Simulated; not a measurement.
**CuAu: equation of state with r2SCAN**

CuAu:

```
Au Cu
1.0
     1.44306    0.83315    4.25617
    -1.44306    0.83315    4.25617
     0.00000   -1.66630    4.25617
Au Cu
1 1
Direct
  0.00000 0.00000 0.00000
  0.50000 0.50000 0.50000
```

The cell comes from a database or a generator and needn't be the stable form of this composition.

```json
{"Program": "unnamed code", "Task": "equation of state", "Functional": "r2SCAN", "Potentials or basis": "all-electron LAPW, scalar-relativistic", "Basis error allowed": "0.001 eV/atom", "k mesh": "11 × 11 × 11", "Occupations": "fermi-dirac, width 0.05 eV", "Spin": "no spin polarisation"}
```

```
Equilibrium volume                        : 14.84 Å³/atom
Bulk modulus at fixed shape and positions : 153 GPa
Pressure derivative of the bulk modulus   : 5.5
```

Energy against volume, from the lowest point:
| volume (Å³/atom) | energy (meV/atom) |
| --- | --- |
| 14.430 | 5.30 |
| 14.737 | 0.00 |
| 15.044 | 1.04 |
| 15.351 | 7.59 |
| 15.658 | 18.99 |
| 15.965 | 34.60 |
| 16.272 | 53.87 |

All runs of the series together: 6.3 min on 1 thread of Arm Neoverse V2, with other jobs on the host.

Caveat: the cell was scaled at fixed shape and fractional positions, which overstates the stiffness of a crystal with free parameters, most of all of layers and chains. The run has no spin-orbit coupling, so splittings on Au are missing.
